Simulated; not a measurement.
# Two states of YbIn$_{5}$Co

```
Yb In Co
1.0
     4.50800    0.00000    0.00000
     0.00000    4.50800    0.00000
     0.00000    0.00000    7.34984
Yb In Co
1 5 1
Direct
  0.00000 0.00000 0.00000
  0.50000 0.50000 0.00000
  0.50000 0.00000 0.30469
  0.00000 0.50000 0.30469
  0.50000 0.00000 0.69531
  0.00000 0.50000 0.69531
  0.00000 0.00000 0.50000
```

Method: PBE; PAW, plane waves to 420 eV, 5×5×3 Γ-centred mesh, cold occupations (width 0.2641 eV), atoms fixed.

State A: no moments (no spin polarisation). State B: Yb1 up (collinear spin).

**Question.** Compare the two self-consistent states.

**Answer.** State B is lower by 6.1 meV an atom at zero smearing; in free energy at this smearing B lies -10.6 meV an atom from A. So small a gap isn't resolved on this mesh where a state is a metal.

| state | free energy (meV/atom) | largest moment in a small sphere (μB) | net moment (μB/cell) | gap on mesh (eV) | pressure (GPa) | largest force (eV/Å) |
| --- | --- | --- | --- | --- | --- | --- |
| A | 10.6 | 0.00 | 0.00 | metal | 4.2 | 0.09 |
| B | 0.0 | 0.41 | 0.38 | metal | 4.3 | 0.06 |

Origin: a database entry at a rescaled volume. Caveats: wide smearing; f shells without a U or exact exchange are poorly placed.

Timing: of two timed runs behind this (inputs of 7 atoms), the shorter took 60 s of wall time and the longer 2.3 min, on one thread (processor not recorded). The program was a development build.
